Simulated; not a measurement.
Crystal: SbAs.

```
Sb As
1.0
     2.03271    1.17359    3.71659
    -2.03271    1.17359    3.71659
     0.00000   -2.34718    3.71659
Sb As
1 1
Direct
  0.77090 0.77090 0.77090
  0.22910 0.22910 0.22910
```

The cell is a database's computed one.

Base run:

| Quantity | Value |
| --- | --- |
| Program | unnamed code |
| Functional | PBEsol |
| Potentials or basis | built-in PAW |
| Cutoff | 420 eV (not typed: the program's choice for these potentials) |
| k mesh | 8 × 8 × 8 |
| Occupations | fermi-dirac, width 0.05 eV |
| Spin | no spin polarisation |

Its results: band gap on the k mesh none (metal or under the smearing width); pressure -1.7 GPa; largest force 0.100 eV/Å.

**Question.** The run is repeated on the same cell with these changes: functional from PBEsol to PBE. What comes out?

**Answer.** Band gap on the k mesh none (metal or under the smearing width); pressure 1.1 GPa; largest force 0.162 eV/Å.

PBE binds less tightly than PBEsol, so the same cell stands under more pressure.

Caveats: spin-orbit coupling is left out, which moves the levels of the heavy elements; the PAW data sets come from PBE, with cores solved anew for the run's functional, which leaves a small shift of forces and pressure (some runs).

Wall-clock times with 2 atoms in the input: PBE band structure, 7.7 s; PBEsol band structure, 10 s. They ran on 2 threads of Intel Xeon Platinum 8259CL (Skylake/Cascade Lake). This isn't a like-for-like benchmark. The hosts were shared with other jobs. The program was a development build.
